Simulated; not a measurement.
Crystal: CuO.

```xyz
6
Lattice="4.1609 0.0000 0.0000 0.0000 4.1609 0.0000 0.0000 0.0000 3.8876" Properties=species:S:1:pos:R:3 pbc="T T T"
Cu    2.0805    0.0000    1.9438
Cu    0.0000    2.0805    1.9438
Cu    0.0000    0.0000    0.0000
O     0.0000    0.0000    1.9438
O     2.0805    0.0000    0.0000
O     0.0000    2.0805    0.0000
```

Measurements of this composition are mostly on another form, of space group No. 15.

- Program: an electronic-structure code
- Task: relaxation of cell and atoms
- Functional: RPBE
- Potentials or basis: built-in PAW
- Cutoff: 420 eV (not typed: the program's choice for these potentials)
- k mesh: 7 × 7 × 7
- Occupations: fermi-dirac, width 0.05 eV
- Spin: no spin polarisation

At the start: volume 11.22 Å³/atom.

Question: How do energy, volume and symmetry change on relaxing?

Answer: It ends after 9 steps and the volume is 12.05 Å³/atom (+7.4 %); space group P4/mmm (No. 123, to 0.05 Å).

Step by step:
| step | energy change (eV) | largest force (eV/Å) | volume (Å³) |
| --- | --- | --- | --- |
| 1 | 0.0000 | 0.0000 | 67.31 |
| 2 | -0.0429 | 0.0000 | 68.86 |
| 3 | -0.0615 | 0.0000 | 70.90 |
| 4 | -0.0646 | 0.0000 | 71.61 |
| 5 | -0.0644 | 0.0000 | 71.67 |
| 6 | -0.0875 | 0.0000 | 71.67 |
| 7 | -0.0869 | 0.0000 | 72.20 |
| 8 | -0.0866 | 0.0000 | 72.29 |
| 9 | -0.0888 | 0.0000 | 72.29 |

Final structure:
```cif
data_structure
_symmetry_space_group_name_H-M 'P 1'
_symmetry_Int_Tables_number 1
_cell_length_a 4.3223
_cell_length_b 4.3223
_cell_length_c 3.8696
_cell_angle_alpha 90.000
_cell_angle_beta 90.000
_cell_angle_gamma 90.000
_cell_volume 72.29
loop_
_atom_site_label
_atom_site_type_symbol
_atom_site_fract_x
_atom_site_fract_y
_atom_site_fract_z
_atom_site_occupancy
Cu1 Cu 0.50000 0.00000 0.50000 1
Cu2 Cu 0.00000 0.50000 0.50000 1
Cu3 Cu 0.00000 0.00000 0.00000 1
O1 O 0.00000 0.00000 0.50000 1
O2 O 0.50000 0.00000 0.00000 1
O3 O 0.00000 0.50000 0.00000 1
```

Caveat: the plane-wave basis is chosen anew once the cell has moved, so the energies of steps on either side of that aren't comparable; the pressure holds a Pulay correction of +0.5 GPa for the finite cutoff; an odd number of electrons without spin polarisation forces a metal; a magnetic or distorted state may lie lower; the run has no spin polarisation; the PAW data sets come from PBE, with cores solved anew for the run's functional, which leaves a small shift of forces and pressure.

Time and hardware: the RPBE cell relaxation behind this (6 atoms in its input) needed 41 s (wall time) on 2 threads of AMD EPYC 7R13 (Zen 3), with a peak memory of 0.45 GiB. The command was `dft run input.yaml --threads 2 --pin off --max-ram 5632MiB --backend cpu --events-out ev --progress --plain --runs-dir out`. The host was shared, so the time is rough. The program was a development build.
